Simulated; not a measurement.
## Trial inputs on KI

All trials start from this input:

```yaml
crystal:
  lattice:
    - [0.0, 3.5424356157, 3.5424356157]
    - [3.5424356157, 0.0, 3.5424356157]
    - [3.5424356157, 3.5424356157, 0.0]
  atoms:
    - { symbol: K, position: [0.0, 0.0, 0.0] }
    - { symbol: I, position: [0.5, 0.5, 0.5] }
basis:
  ecutwfc: 420
kpoints:
  mp_grid: { grid: [4, 4, 4] }
hamiltonian:
  xc: pbe
scf:
  occupations: { method: gaussian, width: 0.1 }
output:
  forces: true
  stress: true
  eigenvalues: true
```

Command:

```bash
dft run input.yaml --threads 1 --pin off --max-ram 1331MiB --backend cpu --events-out ev --progress --plain --runs-dir out
```

The run converges in 6 SCF iterations on 8 irreducible k-points: pressure 0.49 GPa, gap on the sampled k-points 3.95 eV.

Settings here are deliberately varied, not converged. Each trial's input is given as a difference from the reference's; energies are extrapolated to zero smearing where there is one, and pressure is positive in compression. Charged cells sit in a uniform background, and their pressures hang on that convention.

Trial 1 (volume scaled):

```diff
 crystal:
   lattice:
-    - [0.0, 3.5424356157, 3.5424356157]
-    - [3.5424356157, 0.0, 3.5424356157]
-    - [3.5424356157, 3.5424356157, 0.0]
+    - [0.0, 3.7539137158, 3.7539137158]
+    - [3.7539137158, 0.0, 3.7539137158]
+    - [3.7539137158, 3.7539137158, 0.0]
   atoms:
-    - { symbol: I, position: [0.5, 0.5, 0.5] }
+    - { symbol: I, position: [0.5, 0.5, 0.5], spin: 1.0 }
 kpoints:
-  mp_grid: { grid: [4, 4, 4] }
+  mp_grid: { grid: [1, 1, 1], shift: [0.25, 0.25, 0.25] }
 hamiltonian:
-  xc: pbe
+  xc: blyp
 scf:
+  lower_state_search: "off"
 output:
+  populations: true
+magnetization:
+  spin_polarized: true
```

The run converges in 13 SCF iterations on 1 irreducible k-point: pressure 1.58 GPa, gap on the sampled k-points 4.50 eV, cell moment 0.00 μB. It warns that the starting moments were lost.

Trial 2 (atoms moved):

```diff
 crystal:
   atoms:
-    - { symbol: K, position: [0.0, 0.0, 0.0] }
-    - { symbol: I, position: [0.5, 0.5, 0.5] }
+    - { symbol: K, position: [-0.0017100218, 0.0092230896, 0.0056087464] }
+    - { symbol: I, position: [0.4952852879, 0.5017341804, 0.5061995021] }
 basis:
-  ecutwfc: 420
+  ecutwfc: "22 Ry"
 kpoints:
-  mp_grid: { grid: [4, 4, 4] }
+  mp_grid: { grid: [2, 2, 2] }
 scf:
+  max_iter: 30
+  convergence: { dr2_threshold: "1e-7 eV" }
```

The run converges in 6 SCF iterations on 8 irreducible k-points: energy 118 meV per atom above the reference, pressure 1.10 GPa, largest force 0.042 eV/Å, gap on the sampled k-points 3.92 eV. It warns that the cutoff lies under the recommended one, 420 eV for these potentials; that the SCF threshold is loose for the stress.

Trial 3:

```diff
 hamiltonian:
+  dispersion: d4
 scf:
+  n_extra_bands: 0
+  max_iter: 3
+  convergence: { accept_max_iter: true }
```

The program refuses the input:

```text
Error: inconsistent input (scf.n_extra_bands, scf.occupations.method): n_bands = 13 leaves no empty band above the 13 bands per channel that the deck's 26 electrons occupy, and the occupations search for the Fermi level (a smearing at a finite width, or tetrahedra): a level found among occupied bands alone can fill a metal as an insulator …
```

Next try, with these keys changed back:

```diff
 scf:
-  n_extra_bands: 0
```

It warns that the printed bands weren't solved further after the SCF. The run stops unconverged after 3 SCF iterations (the limit was accepted, so it prints numbers of an unconverged density).

Next try, with these keys changed back:

```diff
 scf:
-  max_iter: 3
-  convergence: { accept_max_iter: true }
+  max_iter: 73
```

The run converges in 6 SCF iterations on 8 irreducible k-points: pressure -0.18 GPa, gap on the sampled k-points 3.95 eV.

Trial 4 (strained):

```diff
 crystal:
   lattice:
-    - [0.0, 3.5424356157, 3.5424356157]
-    - [3.5424356157, 0.0, 3.5424356157]
-    - [3.5424356157, 3.5424356157, 0.0]
+    - [0.0626098642, 3.6206211462, 3.5850200914]
+    - [3.5669612832, 0.0001028797, 3.647527076]
+    - [3.5128709856, 3.6290378332, 0.0541931773]
 kpoints:
-  mp_grid: { grid: [4, 4, 4] }
+  mp_grid: { grid: [2, 2, 2] }
 scf:
-  occupations: { method: gaussian, width: 0.1 }
+  occupations: { method: gaussian }
+relax:
+  adjacent_minimum: "off"
+  f_tol: 0.01
+  max_steps: 5
```

The relaxation ends after 1 step and 6 SCF iterations, 0.00 meV per atom in free energy under its start, at 45.63 Å³/atom: energy 68.7 meV per atom above the reference, pressure 0.78 GPa, gap on the sampled k-points 3.81 eV. It warns that the SCF threshold is loose for the stress.

Trial 5:

```diff
 kpoints:
-  mp_grid: { grid: [4, 4, 4] }
+  mp_grid: { grid: [2, 2, 1] }
 scf:
-  occupations: { method: gaussian, width: 0.1 }
+  occupations: { method: fixed }
```

The run converges in 6 SCF iterations on 3 irreducible k-points: energy 277 meV per atom above the reference, pressure 2.25 GPa, gap on the sampled k-points 3.85 eV. It warns that the mesh lowers the symmetry.

Trial 6:

```diff
 crystal:
   atoms:
-    - { symbol: K, position: [0.0, 0.0, 0.0] }
+    - { symbol: K, position: [0.0, 0.0, 0.0], spin: -3.0 }
 hamiltonian:
+  pseudopotentials: { kind: nc, source: vasp }
 scf:
+  lower_state_search: "off"
+  max_iter: 92
 output:
+  populations: true
+magnetization:
+  spin_polarized: true
+accuracy: best
```

The program refuses the input:

```text
Error: YAML parse error: error: line 15 column 41: unknown variant `vasp`, expected one of jth, dft, spms
```

Next try, with these keys changed back:

```diff
 hamiltonian:
-  pseudopotentials: { kind: nc, source: vasp }
```

The program refuses the input:

```text
Error: YAML parse error: error: line 26 column 1: unknown variant `best`, expected one of low, medium, high
```

Next try, with these keys changed back:

```diff
-accuracy: best
```

The run converges in 13 SCF iterations on 8 irreducible k-points: the reference's energy to 0.01 meV per atom, pressure 0.49 GPa, gap on the sampled k-points 3.95 eV, cell moment 0.00 μB. It warns that the starting moments were lost.

Trial 7:

```diff
 basis:
+  ecutrho_ratio: 2
 scf:
+  max_iter: 87
 output:
-  eigenvalues: true
+  eigenvalues: false
```

The run converges in 6 SCF iterations on 8 irreducible k-points: energy 0.87 meV per atom below the reference, pressure 0.49 GPa. It warns that the density cutoff lies under the recommended one.

Trial 8 (one atom moved):

```diff
 crystal:
   atoms:
-    - { symbol: K, position: [0.0, 0.0, 0.0] }
+    - { symbol: K, position: [0.0070572913, 0.0070572913, -0.0070572913] }
+total_charge: -0.1
 basis:
-  ecutwfc: 420
+  ecutwfc: 480
+  ecutrho_ratio: 4
 kpoints:
-  mp_grid: { grid: [4, 4, 4] }
+  mp_grid: { grid: [1, 1, 1] }
 hamiltonian:
-  xc: pbe
+  xc: pbesol
 scf:
+  n_extra_bands: 5
+  mixing: { beta: 0.73, ndim: 6 }
+  initial_density: { chi_scale: 0, normalization: atom }
+  convergence: { dr2_threshold: "1e-7 eV" }
+  max_iter: 91
```

The run converges in 9 SCF iterations on 1 irreducible k-point: pressure 10.97 GPa (with the neutralising background of the charged cell), largest force 0.126 eV/Å, no gap. It warns that the SCF threshold is loose for the stress.

Timing: 10 of the runs behind this (inputs of 2 atoms; 1 unconverged or failed) lasted 1.8 to 7.3 s of wall time each (median 2.6 s), on one thread (processor not recorded). For example: PBEsol single point, 2 s; PBE single point (5 runs), 1.8 to 7.3 s each; PBE+D4 single point, 2.5 s; PBE relaxation, 3.3 s; BLYP single point, 3.9 s. The times give a sense of scale, and aren't a controlled comparison. The program was a development build.
